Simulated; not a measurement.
Band topology of CsHgF₃ with spin–orbit coupling, calculated with an electronic-structure code

Space group Pm-3m (No. 221), 5 atoms in the cell of the first input below: a = 4.570 Å, b = 4.570 Å, c = 4.570 Å, α = 90.00°, β = 90.00°, γ = 90.00°.

The structure is a measured one, not always of the ambient phase, taken without relaxation (pressure 3.6 GPa with this functional, without spin–orbit coupling). Functional: PBE.

Input:

```yaml
crystal:
  lattice:
    - [4.5700001117, 0.0, 0.0]
    - [0.0, 4.5700001117, 0.0]
    - [0.0, 0.0, 4.5700001117]
  atoms:
    - { symbol: Cs, position: [0.0, 0.0, 0.0] }
    - { symbol: Hg, position: [0.5, 0.5, 0.5] }
    - { symbol: F, position: [0.0, 0.5, 0.5] }
    - { symbol: F, position: [0.5, 0.0, 0.5] }
    - { symbol: F, position: [0.5, 0.5, 0.0] }
basis:
  ecutwfc: 420
  ecutrho_ratio: 4
kpoints:
  mp_grid: { grid: [4, 4, 4] }
hamiltonian:
  xc: pbe
scf:
  occupations: { method: gaussian, width: 0.05 }
output:
  forces: true
  stress: true
  eigenvalues: true
  populations: true
  topological_invariants: true
magnetization:
  noncollinear: true
  spin_orbit: true
```

```bash
dft run input.yaml --threads 8 --pin off --max-ram 15360MiB --backend cpu --events-out ev --progress --plain --runs-dir out
```

Time: 12 s on 8 threads of Arm Neoverse V2 (shared host), peak memory 1.1 GiB.

Without spin–orbit coupling the gap on a 6×6×6 mesh is 0.67 eV. With it, in a separate run (self-consistent on 6×6×6, bands on 8×8×8), a gap of 0.56 eV parts the filled from the empty bands (a gap on a mesh is an upper bound, as the edges may lie between its points, so gaps on unlike meshes don't measure the coupling's effect alone). The indices are those of the lowest 50 bands, and their direct separation from the next band is open.

Odd-parity bands among them at the eight time-reversal-invariant momenta (inversion centre at 0.000 0.000 0.000):

```json
{"k": "0.0 0.0 0.0", "odd bands": "30"}
{"k": "0.0 0.0 0.5", "odd bands": "28"}
{"k": "0.0 0.5 0.0", "odd bands": "28"}
{"k": "0.0 0.5 0.5", "odd bands": "22"}
{"k": "0.5 0.0 0.0", "odd bands": "28"}
{"k": "0.5 0.0 0.5", "odd bands": "22"}
{"k": "0.5 0.5 0.0", "odd bands": "22"}
{"k": "0.5 0.5 0.5", "odd bands": "36"}
```

Task: What are the Z2 indices by the rule of Fu and Kane?

Result: Each Kramers pair counts once, so δ = (−1)^(odd bands / 2): −, +, +, −, +, −, −, +. The product of all eight gives ν0, the products over the planes k_i = 1/2 the weak indices: (0;000). The Wilson-loop planes give (0;000).

Task: The cell is scaled in volume by 0.96 and 1.05 with the atoms carried along. Do the indices change?

Result: No.

```
volume ratio  pressure with spin–orbit coupling (GPa)  smallest direct separation sampled (eV)            at k  separation       Z2
        0.96                                      6.5                                    3.009  0.00 0.00 0.00        open  (0;000)
        1.00                                      3.5                                    2.768  0.00 0.00 0.00        open  (0;000)
        1.05                                      0.6                                    2.490  0.00 0.00 0.00        open  (0;000)
```

Caveats: Kohn–Sham gaps are too small; Z2 indices don't see topology that rests on crystal symmetry, and an even number of inversions cancels; the cell shown stands at 3.5 GPa, so it isn't this functional's equilibrium.

The Z2 indices of CsHgF₃ are trivial, (0;000), at all three volumes, and at the unscaled volume the calculation gives an insulator. The signs δ differ between momenta, but this is no sign of band inversion: with the inversion centre on Cs, Bloch phases alone change the parity of orbitals on Hg and F across the zone.

The gap of 0.56 eV is far below the smallest direct separation of 2.768 eV, so it is indirect. The conduction minimum is probably the Hg 6s state at Γ, where symmetry forbids mixing with F 2p. Away from Γ, that mixing pushes the s band up, while Hg 5d–F 2p repulsion raises the valence band. An s-like edge also has no first-order spin–orbit splitting, which leaves the coupling little leverage to invert the bands.

Compression widens the direct separation throughout, as expected if shorter Hg–F contacts destabilise an antibonding Hg 6s–F 2s state at Γ. The indirect gap need not follow, since compression also broadens the valence band.
